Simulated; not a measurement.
## HfCl₄ (P2/c)

Method: DFT PBE, scalar-relativistic, plane waves, PAW.

Plane waves to 420 eV, a k mesh through Γ of 4×4×4 on the computed 10-atom cell and Gaussian smearing (0.02 eV); no spin polarisation.

The structure is relaxed at this level of theory with its symmetry kept, and needn't be the ground state of this composition.

```
Hf Cl
1.0
     7.03146    0.00000    0.23674
     0.00000    8.33439    0.00000
    -2.02967    0.00000    5.97851
Hf Cl
2 8
Direct
  0.50000 0.35341 0.25000
  0.50000 0.64659 0.75000
  0.29790 0.59523 0.00908
  0.70210 0.59523 0.49092
  0.70210 0.40477 0.99092
  0.29790 0.40477 0.50908
  0.27076 0.17386 0.03823
  0.72924 0.17386 0.46177
  0.72924 0.82614 0.96177
  0.27076 0.82614 0.53823
```

- Space group: P2/c (No. 13)
- Volume per atom: 35.44 Å³
- Formation energy from the elements' standard states (uncorrected): -1.875 eV/atom
- Kohn–Sham band gap: 4.19 eV
- Orbital (Löwdin) character of the top 1 eV of the valence band: Cl 3p 96 %
- Orbital (Löwdin) character of the lowest 1 eV of the conduction band: Hf 5d 74 %, Cl 3p 20 %, unprojected 5 %
- Bader charge by site (e): Hf (2 in the cell) 2.36, Cl (4 in the cell) -0.63, Cl (4 in the cell) -0.55

Spin-orbit coupling is left out, which matters for the bands of heavy elements. The cell holds layers, chains or molecules and no dispersion correction was added, so their binding is poorly described.

It was relaxed from a cell as deposited in COD. Kohn–Sham gaps at this level usually fall short of measured ones. Löwdin shares on free-atom orbitals overweight diffuse shells in the empty bands.

Wall times with 10 atoms in the input, where recorded: PBE cell relaxation, 59 s; PBE single point, 4.4 min. They ran on one thread of Intel Xeon Platinum 8488C (Sapphire Rapids). Launch command: `dft run input.yaml --threads 1 --pin off --max-ram 2560MiB --backend cpu --events-out ev --progress --plain --runs-dir out`. The times give a sense of scale, and aren't a controlled comparison. The hosts were shared, so the times are rough. The program was a development build.
